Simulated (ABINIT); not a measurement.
# CuPd (Skaergaardite) (Pm-3m) in ABINIT: band structure with PBEsol

Aim: the band structure of CuPd (Skaergaardite) with PBEsol.

Everything below comes from runs of ABINIT 10.8.3 (patched build). Logs are shortened: lines on timing, memory, paths and dates and some standing lists are left out, and cuts for length are marked. The log counts tension as positive stress, the text compression.

## Step 1: The structure

The structure is cubic, space group Pm-3m (No. 221). Conventional cell: a = 2.988 Å, b = 2.988 Å, c = 2.988 Å, α = 90.00°, β = 90.00°, γ = 90.00°. Pd (site symmetry m-3m) is surrounded by 8 Cu at 2.59 Å. Cu (site symmetry m-3m) has 8 Pd at 2.59 Å as nearest neighbours.

## Step 2: Band structure, PBEsol

Contents of run.abi:

```
# Datasets: ground state, then fixed potential
ndtset 2

# Pseudopotentials
pp_dirpath "./"
pseudos "Pd.upf, Cu.upf"

# Structure
acell 3*1.0 Angstrom
rprim
     2.9880000000     0.0000000000     0.0000000000
     0.0000000000     2.9880000000     0.0000000000
     0.0000000000     0.0000000000     2.9880000000
ntypat 2
znucl 46 29
natom 2
typat 1 2
xcart
     2.8232508302     2.8232508302     2.8232508302
     0.0000000000     0.0000000000     0.0000000000

# Plane-wave basis
ecut 46.0

# Exchange and correlation
ixc -116133

# Bands and occupations
occopt 3
tsmear 0.00183747

# SCF cycle
nstep 100

# Output
iomode 3
prtwf 0
prteig 0
prtebands 0
prtden1 1

# Dataset 1
kptopt1 1
ngkpt1 9 9 9
nshiftk1 1
shiftk1 0.0 0.0 0.0
nband1 23
tolvrs1 1.0e-10

# Dataset 2: bands along G-X-M-G-R-X
iscf2 -2
getden2 1
nband2 29
nbdbuf2 4
tolwfr2 1.0e-11
kptopt2 -5
ndivsm2 8
prteig2 1
kptbounds2
     0.0000000000     0.0000000000     0.0000000000
     0.0000000000     0.5000000000     0.0000000000
     0.5000000000     0.5000000000     0.0000000000
     0.0000000000     0.0000000000     0.0000000000
     0.5000000000     0.5000000000     0.5000000000
     0.0000000000     0.5000000000     0.0000000000
```

Potentials or basis: PseudoDojo NC SR PBEsol v0.4.1 standard.

The run is started by

```sh
$ abinit run.abi > log 2>&1
```

run.abo:

```text
.Version 10.8.3 of ABINIT
 DATASET    1 : space group Pm -3 m (#221); Bravais cP (primitive cubic)
================================================================================
 Values of the parameters that define the memory need for DATASET  1.
     intxc =       0    ionmov =       0      iscf =       7    lmnmax =       6
     lnmax =       6     mgfft =      36  mpssoang =       3    mqgrid =    3001
     natom =       2  nloc_mem =       1    nspden =       1   nspinor =       1
    nsppol =       1      nsym =      48    n1xccc =    2501    ntypat =       2
    occopt =       3   xclevel =       2
       mpw =        2698          nfft =       46656          nkpt =          35
================================================================================
================================================================================

 DATASET    2 : space group Pm -3 m (#221); Bravais cP (primitive cubic)
================================================================================
 Values of the parameters that define the memory need for DATASET  2.
     intxc =       0    ionmov =       0      iscf =      -2    lmnmax =       6
     lnmax =       6     mgfft =      36  mpssoang =       3    mqgrid =    3001
     natom =       2  nloc_mem =       1    nspden =       1   nspinor =       1
    nsppol =       1      nsym =      48    n1xccc =    2501    ntypat =       2
    occopt =       3   xclevel =       2
       mpw =        2710          nfft =       46656          nkpt =          53
================================================================================
================================================================================

--------------------------------------------------------------------------------
------------- Echo of variables that govern the present computation ------------
--------------------------------------------------------------------------------
 -outvars: echo values of preprocessed input variables --------
            acell      1.8897261259E+00  1.8897261259E+00  1.8897261259E+00 Bohr
              amu      1.06420000E+02  6.35460000E+01
             ecut      4.60000000E+01 Hartree
           getden1          0
           getden2          1
             iscf1          7
             iscf2         -2
                       outvar_i_n : Printing only first  50 k-points.
              ixc     -116133
           jdtset        1    2
                       outvar_i_n : Printing only first  50 k-points.
           kptopt1          1
           kptopt2         -5
         kptrlatt        9    0    0      0    9    0      0    0    9
          kptrlen1     5.08185150E+01
          kptrlen2     3.00000000E+01
            natom           2
            nband1         23
            nband2         29
           nbdbuf1          0
           nbdbuf2          4
           ndtset           2
           ndivsm1          0
           ndivsm2          8
            ngfft          36      36      36
             nkpt1         35
             nkpt2         53
            nstep         100
             nsym          48
           ntypat           2
           occopt           3
        prtebands           0
           prteig1          0
           prteig2          1
            prtwf           0
            rprim      2.9880000000E+00  0.0000000000E+00  0.0000000000E+00
                       0.0000000000E+00  2.9880000000E+00  0.0000000000E+00
                       0.0000000000E+00  0.0000000000E+00  2.9880000000E+00
           shiftk1     0.00000000E+00  0.00000000E+00  0.00000000E+00
           shiftk2     5.00000000E-01  5.00000000E-01  5.00000000E-01
          spgroup         221
           tolvrs1     1.00000000E-10
           tolvrs2     0.00000000E+00
           tolwfr1     0.00000000E+00
           tolwfr2     1.00000000E-11
           tsmear      1.83747000E-03 Hartree
            typat      1  2
                       outvars : Printing only first  50 k-points.
           xangst      1.4939999990E+00  1.4939999990E+00  1.4939999990E+00
                      -1.0087315603E-09 -1.0087315603E-09 -1.0087315603E-09
            xcart      2.8232508302E+00  2.8232508302E+00  2.8232508302E+00
                      -1.9062263835E-09 -1.9062263835E-09 -1.9062263835E-09
             xred      4.9999999966E-01  4.9999999966E-01  4.9999999966E-01
                      -3.3759423035E-10 -3.3759423035E-10 -3.3759423035E-10
            znucl       46.00000   29.00000

================================================================================

 chkinp: Checking input parameters for consistency, jdtset=   1.

 chkinp: Checking input parameters for consistency, jdtset=   2.

================================================================================
== DATASET  1 ==================================================================
[... 176 lines left out ...]
 Unit cell volume ucvol=  1.8002731E+02 bohr^3
 Angles (23,13,12)=  9.00000000E+01  9.00000000E+01  9.00000000E+01 degrees

 getcut: wavevector=  0.0000  0.0000  0.0000  ngfft=  36  36  36
         ecut(hartree)=     46.000   => boxcut(ratio)=   2.08823
--------------------------------------------------------------------------------

================================================================================
 Non-SCF case, kpt    1 (  0.00000  0.00000  0.00000), residuals and eigenvalues=
  6.93E-12  8.55E-12  3.25E-12  1.72E-12  4.01E-12  1.15E-12  8.90E-12  7.79E-12
  1.59E-12  3.30E-12  2.22E-12  3.92E-12  5.99E-12  4.51E-12  9.03E-12  1.52E-12
  4.16E-12  4.52E-12  6.51E-12  4.57E-12  4.16E-12  7.65E-12  1.90E-12  3.08E-12
  7.44E-12  6.18E-12  4.93E-12  4.23E-12  2.71E-04
 -3.6958E+00 -2.6784E+00 -2.1362E+00 -2.1362E+00 -2.1362E+00 -1.4187E+00
 -1.4187E+00 -1.4187E+00  1.0958E-01  2.3229E-01  2.3229E-01  3.0964E-01
  3.0964E-01  3.0964E-01  3.5953E-01  3.5953E-01  3.9444E-01  3.9444E-01
  3.9444E-01  7.2478E-01  7.2478E-01  7.2478E-01  9.8502E-01  9.8502E-01
  1.0186E+00  1.2138E+00  1.2138E+00  1.2138E+00  1.4702E+00
 Non-SCF case, kpt    2 (  0.00000  0.06250  0.00000), residuals and eigenvalues=
  3.88E-12  9.64E-12  2.68E-12  3.23E-12  8.23E-12  5.00E-12  1.97E-12  2.40E-12
  5.15E-12  4.03E-12  4.28E-12  2.10E-12  8.81E-12  1.73E-12  2.00E-12  4.78E-12
  3.35E-12  1.45E-12  5.05E-12  3.09E-12  3.63E-12  1.67E-12  6.60E-12  4.22E-12
[... 502 lines left out ...]
 -1.4185E+00 -1.4185E+00  2.3252E-01  2.4906E-01  2.8018E-01  3.0478E-01
  3.1692E-01  3.2371E-01  3.2516E-01  3.2883E-01  3.4706E-01  3.6481E-01
  3.7936E-01  4.3883E-01  9.1209E-01  9.4405E-01  9.6005E-01  9.7418E-01
  1.0091E+00  1.0406E+00  1.1093E+00  1.1501E+00  1.4085E+00
 Non-SCF case, kpt   53 (  0.00000  0.50000  0.00000), residuals and eigenvalues=
  5.11E-12  2.61E-12  1.23E-12  1.07E-12  1.84E-12  3.95E-12  3.65E-12  2.09E-12
  4.65E-12  1.06E-12  3.70E-12  7.19E-12  1.21E-12  1.43E-12  2.89E-12  4.41E-12
  3.73E-12  7.62E-13  5.29E-12  3.70E-12  2.12E-12  4.38E-12  3.67E-12  6.21E-12
  7.48E-12  4.86E-12  6.46E-13  4.17E-12  8.13E-05
 -3.6958E+00 -2.6782E+00 -2.1365E+00 -2.1361E+00 -2.1361E+00 -1.4221E+00
 -1.4185E+00 -1.4185E+00  2.3053E-01  2.5062E-01  2.8005E-01  3.1054E-01
  3.1966E-01  3.1966E-01  3.2760E-01  3.2760E-01  3.4121E-01  3.6094E-01
  3.7757E-01  4.3839E-01  9.3739E-01  9.7930E-01  9.7930E-01  9.8480E-01
  9.8480E-01  1.0074E+00  1.0792E+00  1.1414E+00  1.4373E+00

--- !ResultsGS
iteration_state: {dtset: 2, }
comment   : Summary of ground state results
lattice_vectors:
- [  5.6465017,   0.0000000,   0.0000000, ]
- [  0.0000000,   5.6465017,   0.0000000, ]
- [  0.0000000,   0.0000000,   5.6465017, ]
lattice_lengths: [   5.64650,    5.64650,    5.64650, ]
lattice_angles: [ 90.000,  90.000,  90.000, ] # degrees, (23, 13, 12)
lattice_volume:   1.8002731E+02
convergence: {deltae:  0.000E+00, res2:  0.000E+00, residm:  9.954E-12, diffor:  0.000E+00, }
etotal    :  -3.24327944E+02
entropy   :   0.00000000E+00
fermie    :   3.98474958E-01
cartesian_stress_tensor: null
pressure_GPa: null
xred      :
- [  5.0000E-01,   5.0000E-01,   5.0000E-01, Pd]
- [ -3.3759E-10,  -3.3759E-10,  -3.3759E-10, Cu]
cartesian_forces: null
force_length_stats: {min: null, max: null, mean: null, }
...

 Integrated electronic density in atomic spheres:
 ------------------------------------------------
 Atom  Sphere_radius  Integrated_density
    1        2.00000         15.27031220
    2        2.00000         17.33717663
================================================================================

 ----iterations are completed or convergence reached----

 Mean square residual over all n,k,spin=   41.641E-13; max=  99.542E-13
 reduced coordinates (array xred) for    2 atoms
       0.499999999662      0.499999999662      0.499999999662
      -0.000000000338     -0.000000000338     -0.000000000338

 cartesian coordinates (angstrom) at end:
    1      1.49399999899127     1.49399999899127     1.49399999899127
    2     -0.00000000100873    -0.00000000100873    -0.00000000100873
 length scales=  1.889726125908  1.889726125908  1.889726125908 bohr
              =  1.000000000000  1.000000000000  1.000000000000 angstroms
 Eigenvalues (hartree) for nkpt=  53  k points:
 kpt#   1, nband= 29, wtk=  1.00000, kpt=  0.0000  0.0000  0.0000 (reduced coord)
  -3.69581   -2.67836   -2.13616   -2.13616   -2.13616   -1.41873   -1.41873   -1.41873
   0.10958    0.23229    0.23229    0.30964    0.30964    0.30964    0.35953    0.35953
   0.39444    0.39444    0.39444    0.72478    0.72478    0.72478    0.98502    0.98502
   1.01858    1.21381    1.21381    1.21381    1.47015
 kpt#   2, nband= 29, wtk=  1.00000, kpt=  0.0000  0.0625  0.0000 (reduced coord)
  -3.69581   -2.67836   -2.13617   -2.13616   -2.13616   -1.41886   -1.41872   -1.41872
   0.11235    0.23340    0.23370    0.30960    0.30960    0.31037    0.35839    0.35999
   0.39182    0.39182    0.39364    0.70695    0.73052    0.73052    0.98323    0.99295
   1.03228    1.20780    1.21454    1.21454    1.41317
 kpt#   3, nband= 29, wtk=  1.00000, kpt=  0.0000  0.1250  0.0000 (reduced coord)
  -3.69581   -2.67833   -2.13621   -2.13616   -2.13616   -1.41923   -1.41869   -1.41869
   0.12057    0.23668    0.23773    0.30956    0.30956    0.31254    0.35500    0.36132
   0.38458    0.38458    0.39126    0.66495    0.74703    0.74703    0.97810    0.99760
   1.08118    1.19365    1.21405    1.21405    1.34544
 kpt#   4, nband= 29, wtk=  1.00000, kpt=  0.0000  0.1875  0.0000 (reduced coord)
  -3.69580   -2.67830   -2.13625   -2.13616   -2.13616   -1.41978   -1.41865   -1.41865
[... 234 lines left out ...]
  -3.69579   -2.67812   -2.13645   -2.13616   -2.13616   -1.42207   -1.41872   -1.41872
   0.23827    0.24517    0.28067    0.29619    0.31358    0.31542    0.33236    0.33299
   0.35615    0.37256    0.38744    0.44081    0.87744    0.89798    0.91915    0.94733
   1.05731    1.07818    1.16419    1.17197    1.35569
 kpt#  52, nband= 29, wtk=  1.00000, kpt=  0.0455  0.5000  0.0455 (reduced coord)
  -3.69579   -2.67814   -2.13645   -2.13614   -2.13614   -1.42212   -1.41854   -1.41854
   0.23252    0.24906    0.28018    0.30478    0.31692    0.32371    0.32516    0.32883
   0.34706    0.36481    0.37936    0.43883    0.91209    0.94405    0.96005    0.97418
   1.00912    1.04064    1.10927    1.15005    1.40853
 kpt#  53, nband= 29, wtk=  1.00000, kpt=  0.0000  0.5000  0.0000 (reduced coord)
  -3.69579   -2.67815   -2.13645   -2.13614   -2.13614   -1.42214   -1.41848   -1.41848
   0.23053    0.25062    0.28005    0.31054    0.31966    0.31966    0.32760    0.32760
   0.34121    0.36094    0.37757    0.43839    0.93739    0.97930    0.97930    0.98480
   0.98480    1.00737    1.07917    1.14138    1.43730

== END DATASET(S) ==============================================================
================================================================================

 -outvars: echo values of variables after computation  --------
            acell      1.8897261259E+00  1.8897261259E+00  1.8897261259E+00 Bohr
           etotal1    -3.2432794420E+02
            fcart1    -0.0000000000E+00 -0.0000000000E+00 -0.0000000000E+00
                      -0.0000000000E+00 -0.0000000000E+00 -0.0000000000E+00
            rprim      2.9880000000E+00  0.0000000000E+00  0.0000000000E+00
                       0.0000000000E+00  2.9880000000E+00  0.0000000000E+00
                       0.0000000000E+00  0.0000000000E+00  2.9880000000E+00
           strten1     1.6151052563E-04  1.6151052563E-04  1.6151052563E-04
                       0.0000000000E+00  0.0000000000E+00  0.0000000000E+00
           xangst      1.4939999990E+00  1.4939999990E+00  1.4939999990E+00
                      -1.0087315603E-09 -1.0087315603E-09 -1.0087315603E-09
             xred      4.9999999966E-01  4.9999999966E-01  4.9999999966E-01
                      -3.3759423035E-10 -3.3759423035E-10 -3.3759423035E-10
 Calculation completed.
```

Run time: 2.1 min. Hardware: 1 thread of Arm Neoverse V1, shared host; peak memory 0.13 GiB.

What came out:

```
Free energy                                           : -8825.4130 eV
Pressure                                              : -4.8 GPa
Band gap on the k mesh                                : none (metal or under the smearing width)
Valence electrons inside the program's atomic spheres : Pd 15.27; Cu 17.34
```

Levels at the corners of the path, in eV from the Fermi level:
```
point  band 15  band 16  band 17  band 18  band 19  band 20  band 21  band 22  band 23  band 24
    Γ    -1.06    -1.06    -0.11    -0.11    -0.11     8.88     8.88     8.88    15.96    15.96
    X    -1.93    -1.93    -1.56    -1.02    -0.57     1.09    14.66    15.81    15.81    15.95
    M    -1.00    -0.25     0.05     0.05     0.77     0.77     6.70     6.86    15.45    16.60
    Γ    -1.06    -1.06    -0.11    -0.11    -0.11     8.88     8.88     8.88    15.96    15.96
    R    -1.17    -1.17    -0.19    -0.19     6.30     7.91     7.91     7.91     9.25     9.25
    X    -1.93    -1.93    -1.56    -1.02    -0.57     1.09    14.66    15.81    15.81    15.95
```
